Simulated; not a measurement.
MgTe (Fm-3m) from a database structure, relaxed with r2SCAN: it is cubic, Fm-3m (No. 225); conventional cell a = 5.951 Å, 26.34 Å³ an atom. Mg is surrounded by 6 Te at 2.98 Å; Te is surrounded by 6 Mg at 2.98 Å. The primitive cell holds 2 atoms in 52.68 Å³. Calculated for a static, non-magnetic cell.

Computed values: HSE06+SOC (4×4×4) gives a least gap of 0.76 eV and a least direct gap of 2.75 eV. r2SCAN's ε∞ is 7.50.

What is the density?
The cell holds 1 Mg, 1 Te: M = 1×24.305 + 1×127.600 = 151.90 u in V = 52.68 Å³. ρ = 1.66054 × M/V = 1.66054 × 151.90/52.68 = 4.788 g/cm³, for the static r2SCAN lattice.

At what wavelength does absorption set in by HSE06+SOC, excitons left aside?
λ = 1239.84 eV nm/E: 1631 nm for the least gap, where it needs phonons and is weak, and 451 nm for direct transitions. The direct edge lies in the visible range.

What refractive index and reflectivity at normal incidence follow, below the gap and above the phonons?
n = √7.50 = 2.739; R = ((n − 1)/(n + 1))² = (1.739/3.739)² = 21.6 % a face.

Only the levels marked +SOC include spin-orbit coupling.

The meshes of the hybrids are coarse, so their gaps aren't converged to the digits shown.

Cost: 6 timed runs behind this (inputs of 2 atoms) needed 1.8 s to 2.9 min of wall time each (median 5.9 s), on 2 threads of Arm Neoverse N1. Of these: r2SCAN relaxation, 8.7 s. Launch command: `dft run input.yaml --threads 2 --pin off --max-ram 2211MiB --backend cpu --events-out ev --progress --plain --runs-dir out`. The hosts were shared, and the program was a development build.
